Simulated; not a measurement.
# Charge transition levels of the Si vacancy in SiO2, term by term

Level of theory: DFT PBE, scalar-relativistic, plane waves, PAW. (420 eV cutoff, 2×2×2 k-mesh, shifted by half a step, Gaussian smearing of 0.01 eV, collinear spin)

Host crystal, relaxed:

```cif
data_structure
_symmetry_space_group_name_H-M 'P 1'
_symmetry_Int_Tables_number 1
_cell_length_a 5.0184
_cell_length_b 5.0184
_cell_length_c 5.5095
_cell_angle_alpha 90.000
_cell_angle_beta 90.000
_cell_angle_gamma 120.000
_cell_volume 120.17
loop_
_atom_site_label
_atom_site_type_symbol
_atom_site_fract_x
_atom_site_fract_y
_atom_site_fract_z
_atom_site_occupancy
Si1 Si 0.00000 0.47642 0.33333 1
Si2 Si 0.52358 0.52358 0.00000 1
Si3 Si 0.47642 0.00000 0.66667 1
O1 O 0.15837 0.74396 0.53898 1
O2 O 0.58559 0.84163 0.87232 1
O3 O 0.25604 0.41441 0.20565 1
O4 O 0.41441 0.25604 0.79435 1
O5 O 0.84163 0.58559 0.12768 1
O6 O 0.74396 0.15837 0.46102 1
```

The Si vacancy was set at (0.000, 0.476, 0.333) of the host cell, in a supercell of 36 sites (481 Å³), relaxed at fixed cell in each charge q. In charges -3, -2 some atom moved by up to 1.4 Å, so the relaxed defect can differ in kind from the start: near the site, 4 O at 1.63 Å became 1 O at 1.90 Å, 1 O at 2.02 Å, 1 O at 2.23 Å, 1 O at 2.73 Å (charge -3); 1 O at 1.54 Å, 1 O at 1.78 Å, 1 O at 1.88 Å, 1 O at 1.92 Å, 1 Si at 2.97 Å, 1 Si at 3.00 Å (charge -2). The host's Kohn–Sham gap is 5.68 eV and its static dielectric constant 4.6 (mean). For each charge: the supercell's free energy over the neutral one with q electrons exchanged at the valence band top, F(q) − F(0) + qE_v; the image-charge term; and the term that aligns the potential far from the defect with the host's.

```tsv
q	F(q) − F(0) + qE_v (eV)	image charge (eV)	alignment (eV)
0	0.000	0.000	0.024
-1	0.508	0.557	0.479
-2	1.471	2.228	0.729
-3	2.559	5.014	0.839
```

**Question.** Add the terms and find the levels between neighbouring charges, ε(q/q′) = [A(q′) − A(q)]/(q − q′), with and without the two corrections.

**Answer.** A(q): 0.024 eV for 0, 1.544 eV for -1, 4.428 eV for -2, 8.411 eV for -3.
```json
{"level": "(0/-1)", "corrected (eV over E_v)": "1.52", "uncorrected (eV)": "0.51"}
{"level": "(-1/-2)", "corrected (eV over E_v)": "2.88", "uncorrected (eV)": "0.96"}
{"level": "(-2/-3)", "corrected (eV over E_v)": "3.98", "uncorrected (eV)": "1.09"}
```

As a check, a point charge in a simple cubic cell of this volume has q²αe²/(2εL) = 0.562 q² eV (e² = 14.40 eV Å, α = 2.837, L = 7.83 Å); the shape of the real cell and the anisotropy of ε can change it somewhat. The term grows as q², so it pushes donor levels down and acceptor levels up. The program doubts the alignment for q = -2, -3, so levels beside it are uncertain by about that term.

**Question.** Which of these charges is lowest with the Fermi level at the valence band top, at mid-gap and at the conduction band bottom?

**Answer.** The line A(q) + qE_F that lies lowest gives the charge: 0 at E_F = 0.00 eV, -1 at E_F = 2.84 eV, -3 at E_F = 5.68 eV. Charges beyond those computed could lie lower near the band edges.

**Question.** The neutral defect forms at 15.87 eV with atoms taken from and returned to the elements. What are the formation energies at those three Fermi levels, and what share of sites would hold the defect at 1200 K with E_F at mid-gap, if the host still stood at that temperature?

**Answer.** E_f = E_f(0) + A(q) + qE_F = 15.89, 14.57, 7.23 eV. In the dilute limit the share is exp(−E_f/k_BT) = exp(−14.571/0.1034) = 6.4×10⁻⁶², leaving out degeneracy and vibrational entropy. This is the Si-rich limit; a poorer supply of Si lowers E_f, in a binary host by up to its heat of formation per Si atom. The small cell and the narrow Kohn–Sham gap leave errors of tenths of an eV or more, which change the share by orders of magnitude.

Cost: 5 runs of about 41 core-minutes in all, on Intel Xeon 6975P-C (Granite Rapids) (shared hosts).